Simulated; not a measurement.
Write the native input for the program that does the following.

* Task: single point
* Functional: PBE
* Potentials or basis: built-in PAW
* Cutoff: 420 eV (not typed: the program's choice for these potentials)
* k mesh: 8 × 8 × 8
* Occupations: gaussian, width 0.016 eV
* Spin: no spin polarisation

GaSe:

```
Se Ga
1.0
     1.88709    1.08951    8.70470
    -1.88709    1.08951    8.70470
     0.00000   -2.17902    8.70470
Se Ga
2 2
Direct
  0.57597 0.57597 0.57597
  0.75767 0.75767 0.75767
  0.95354 0.95354 0.95354
  0.04681 0.04681 0.04681
```

Measurements of this composition are mostly on another form, of space group No. 187.

The input as run:

input.yaml

```yaml
crystal:
  lattice:
    - [1.8870902652, 1.0895120726, 8.7046986292]
    - [-1.8870902652, 1.0895120726, 8.7046986292]
    - [0.0, -2.1790241452, 8.7046986292]
  atoms:
    - { symbol: Se, position: [0.57597467, 0.57597467, 0.57597467] }
    - { symbol: Se, position: [0.75767237, 0.75767237, 0.75767237] }
    - { symbol: Ga, position: [0.95353952, 0.95353952, 0.95353952] }
    - { symbol: Ga, position: [0.04681344, 0.04681344, 0.04681344] }
hamiltonian:
  xc: pbe
  pseudopotentials: { kind: paw }
kpoints:
  mp_grid: { grid: [8, 8, 8] }
scf:
  occupations: { method: gaussian, width: 0.016 }
output:
  forces: true
  stress: true
  eigenvalues: true
  write_density: true
  write_potential: true
  elf: true
  volumetric_format: npy
```

Potentials or basis: built-in PAW.

Command:

```sh
$ dft run input.yaml --threads 2 --pin off --max-ram 5632MiB --backend cpu --events-out ev --progress --plain --runs-dir out
```

Results of the run:

```yaml
Pressure: 1.9 GPa
Largest_force: 0.279 eV/Å
Band_gap_on_the_k_mesh: 1.34 eV, direct
```

Wall time 13 s on 2 threads of Intel(R) Xeon(R) Processor @ 2.70GHz, with other jobs on the host, peak memory 0.51 GiB.
